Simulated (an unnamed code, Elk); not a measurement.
**Deep levels in BaTiO₃**

```
CELL_PARAMETERS angstrom
4.00730 0.00000 0.00000
0.00000 4.00730 0.00000
0.00000 0.00000 4.00730
ATOMIC_POSITIONS crystal
Ba 0.50000 0.50000 0.50000
Ti 0.00000 0.00000 0.00000
O 0.50000 0.00000 0.00000
O 0.00000 0.50000 0.00000
O 0.00000 0.00000 0.50000
```

Atom numbers follow the list: Ba1, Ti2, O3, O4, O5.

The conventional cell has a = 4.007 Å, b = 4.007 Å, c = 4.007 Å, α = 90.00°, β = 90.00°, γ = 90.00°. Ba (atom 1) has 12 O at 2.83 Å as nearest neighbours. Around Ti (atom 2) lie 6 O at 2.00 Å. O (atom 3) has 2 Ti at 2.00 Å as nearest neighbours.

The cell is COD entry 1507757, as deposited and not checked against the literature; nothing was relaxed.

Level of theory: DFT, PBE, all-electron APW+lo, Dirac cores, scalar-relativistic bands (Elk 11.2.3 with local patches).

Sampling and basis: a Γ-centred 6×6×6 k mesh, Fermi–Dirac smearing of 0.0272 eV, R·Kmax = 8 on the mean sphere radius, lmax = 10, no spin polarisation; local orbitals for empty d or f shells were added to the species files; the unnamed code's LAPW agrees with Elk's plain run of this crystal within 0.15 eV in the gap (where the two part, Elk's levels and gaps are left out).

Levels are Kohn–Sham eigenvalues in eV below the valence-band top. Cores are solved by the Dirac equation on point nuclei, without Breit or QED terms; the bands are scalar-relativistic. These are initial-state values: measured binding energies are usually larger (except deep s levels of the heaviest atoms), while splittings and shifts carry over better.

Ba1 (sphere radius 2.31 bohr, 52.53 e inside): 1s 37221.0, 2s 5873.1, 2p1/2 5531.5, 2p3/2 5149.8, 3s 1232.33, 3p1/2 1089.03, 3p3/2 1015.24, 3d3/2 763.97, 3d5/2 748.24, 4s 234.18, 4p1/2 182.10, 4p3/2 166.72
O3 (sphere radius 1.48 bohr, 6.78 e inside): 1s 503.95

Question: List the core levels of Ti2.

Answer: 1s 4862.0, 2s 531.41, 2p1/2 442.53, 2p3/2 436.76.

Question: What are the spin–orbit splittings of the core shells of Ti2?

Answer: 2p 5.8 eV.

Shifts from these values (positive: deeper below the valence-band top) under changes of the run:

```tsv
change	Ba1 1s (eV)	Ba1 4p3/2 (eV)	Ti2 1s (eV)	Ti2 2p3/2 (eV)	O3 1s (eV)
volume scaled by 0.96	-0.22	-0.21	-0.29	-0.26	?
volume scaled by 0.99	-0.05	-0.05	-0.07	-0.06	-0.02
volume scaled by 1.02	+0.10	+0.10	+0.13	+0.12	+0.03
volume scaled by 1.06	+0.31	+0.29	?	+0.34	+0.09
volume scaled by 0.94	-0.34	-0.32	-0.45	-0.41	-0.11
volume scaled by 0.98	-0.11	-0.10	-0.14	-0.13	-0.03
volume scaled by 1.01	+0.05	+0.05	+0.07	+0.06	+0.02
volume scaled by 1.04	+0.21	+0.19	+0.26	+0.23	+0.06
```

Question: What belongs in the row "volume scaled by 1.06", column "Ti2 1s (eV)"?

Answer: +0.38.

Question: What belongs in the row "volume scaled by 0.96", column "O3 1s (eV)"?

Answer: -0.07.

Wall times with 5 atoms in the input: unnamed code, 77 s, on 2 threads of Arm Neoverse V1 or Arm Neoverse V2. Each time covers all that its run computed. The hosts were shared with other jobs. The unnamed code was a development build.
